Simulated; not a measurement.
**SrCuO$_{2}$: from the end of a run back to its start**

The cell (8 atoms) is SrCuO$_{2}$ in the coordinates of a database entry, unrelaxed (space group Cmcm). Forces or pressure are large there, so the entry is far from the computed equilibrium and may be faulty or of a sample under other conditions, or the chosen U doesn't suit it. Source: COD entry 1525982; the sample's temperature and pressure aren't taken into account, and it need not be the stable phase.

```yaml
crystal:
  lattice:
    - [1.78600, -8.15950, 0.00000]
    - [1.78600, 8.15950, 0.00000]
    - [0.00000, 0.00000, 3.88400]
  atoms:
    - { symbol: O, position: [0.05800, 0.94200, 0.25000] }
    - { symbol: O, position: [0.94200, 0.05800, 0.75000] }
    - { symbol: O, position: [0.81900, 0.18100, 0.25000] }
    - { symbol: O, position: [0.18100, 0.81900, 0.75000] }
    - { symbol: Cu, position: [0.93800, 0.06200, 0.25000] }
    - { symbol: Cu, position: [0.06200, 0.93800, 0.75000] }
    - { symbol: Sr, position: [0.68000, 0.32000, 0.25000] }
    - { symbol: Sr, position: [0.32000, 0.68000, 0.75000] }
```

Atoms are numbered from 1 in the order listed.

Computed with DFT, PBE+U, PAW, plane waves, scalar-relativistic.

```
Hubbard term (Dudarev form) : U − J = 5.1 eV on Cu d, on Löwdin-orthonormalised all-electron atomic orbitals
Plane-wave cutoff           : 420 eV
k-point mesh                : 5×5×5 (Γ-centred)
Occupations                 : Fermi–Dirac smearing, 0.05 eV
Valence electrons           : 82
```

The total moment includes the space between the atomic spheres.

A small moment in a metal is sensitive to the mesh and the smearing. A static U favours moments and orbital order; the result depends on U and need not be the measured state.

The mesh is too coarse to rank close states of a metal with certainty: differences of some tens of meV/atom may change, at times in sign.

A plain SCF has the search for lower states switched off and ends at the first converged state. The default search runs further SCF cycles only where the state itself hints at a lower one. With a search on, the program may also reshape the start on open shells. Ends within 0.2 meV/atom and 0.1 μB count as one state.

One run gave this history:

```json
{"iteration": "1", "Harris–Foulkes energy + 22615 (eV)": "0.5361", "largest residual (eV)": "4.43e+01", "M (μB)": "0.41", "absolute moment (μB)": "0.49"}
{"iteration": "2", "Harris–Foulkes energy + 22615 (eV)": "2.8450", "largest residual (eV)": "1.21e+01", "M (μB)": "0.32", "absolute moment (μB)": "0.42"}
{"iteration": "3", "Harris–Foulkes energy + 22615 (eV)": "3.7263", "largest residual (eV)": "7.69e+00", "M (μB)": "0.37", "absolute moment (μB)": "0.45"}
{"iteration": "4", "Harris–Foulkes energy + 22615 (eV)": "4.6833", "largest residual (eV)": "2.73e+00", "M (μB)": "0.36", "absolute moment (μB)": "0.43"}
{"iteration": "5", "Harris–Foulkes energy + 22615 (eV)": "5.2241", "largest residual (eV)": "1.03e+00", "M (μB)": "0.36", "absolute moment (μB)": "0.41"}
{"iteration": "6", "Harris–Foulkes energy + 22615 (eV)": "5.2544", "largest residual (eV)": "1.16e+00", "M (μB)": "0.28", "absolute moment (μB)": "0.35"}
{"iteration": "9", "Harris–Foulkes energy + 22615 (eV)": "5.4229", "largest residual (eV)": "6.23e-02", "M (μB)": "0.35", "absolute moment (μB)": "0.39"}
{"iteration": "12", "Harris–Foulkes energy + 22615 (eV)": "5.3932", "largest residual (eV)": "1.37e-02", "M (μB)": "0.36", "absolute moment (μB)": "0.39"}
{"iteration": "14", "Harris–Foulkes energy + 22615 (eV)": "5.3915", "largest residual (eV)": "5.37e-03", "M (μB)": "0.36", "absolute moment (μB)": "0.39"}
{"iteration": "17", "Harris–Foulkes energy + 22615 (eV)": "5.3872", "largest residual (eV)": "4.09e-03", "M (μB)": "0.39", "absolute moment (μB)": "0.43"}
{"iteration": "20", "Harris–Foulkes energy + 22615 (eV)": "5.3864", "largest residual (eV)": "2.88e-02", "M (μB)": "0.41", "absolute moment (μB)": "0.46"}
{"iteration": "23", "Harris–Foulkes energy + 22615 (eV)": "5.3848", "largest residual (eV)": "9.58e-04", "M (μB)": "0.40", "absolute moment (μB)": "0.43"}
{"iteration": "25", "Harris–Foulkes energy + 22615 (eV)": "5.3847", "largest residual (eV)": "1.11e-04", "M (μB)": "0.40", "absolute moment (μB)": "0.43"}
{"iteration": "28", "Harris–Foulkes energy + 22615 (eV)": "5.3847", "largest residual (eV)": "2.85e-05", "M (μB)": "0.40", "absolute moment (μB)": "0.43"}
{"iteration": "31", "Harris–Foulkes energy + 22615 (eV)": "5.3847", "largest residual (eV)": "1.16e-06", "M (μB)": "0.40", "absolute moment (μB)": "0.43"}
{"iteration": "33", "Harris–Foulkes energy + 22615 (eV)": "5.3847", "largest residual (eV)": "1.04e-07", "M (μB)": "0.40", "absolute moment (μB)": "0.43"}
{"iteration": "36", "Harris–Foulkes energy + 22615 (eV)": "5.3847", "largest residual (eV)": "4.48e-09", "M (μB)": "0.40", "absolute moment (μB)": "0.43"}
```

It ended ferromagnetic, site moments Cu5 0.12, Cu6 0.12 μB, total 0.40 μB per cell, no gap on the k-mesh.

Problem. These set-ups ended in different states. Which one gave the run above?
A. opposed moments +-, default search for lower states [Cu5 1.00, Cu6 -1.00 μB]
B. parallel moments, default search for lower states [Cu5 1.00, Cu6 1.00 μB]
C. a moment on one site alone, plain SCF [Cu6 1.00 μB]

Solution. C. The others ended as follows, with energies against this run: “opposed moments +-, default search for lower states” antiferromagnetic, +1.2 meV/atom; “parallel moments, default search for lower states” ferromagnetic, -2.1 meV/atom.

Time and hardware: 3 timed runs behind this (inputs of 8 atoms) took 12 to 72 s of wall time each, on 2 threads of Intel Xeon 6975P-C (Granite Rapids). Launch command: `dft run input.yaml --threads 2 --pin off --max-ram 5120MiB --backend cpu --events-out ev --progress --plain --runs-dir out`. The hosts were shared with other jobs. The program was a development build.
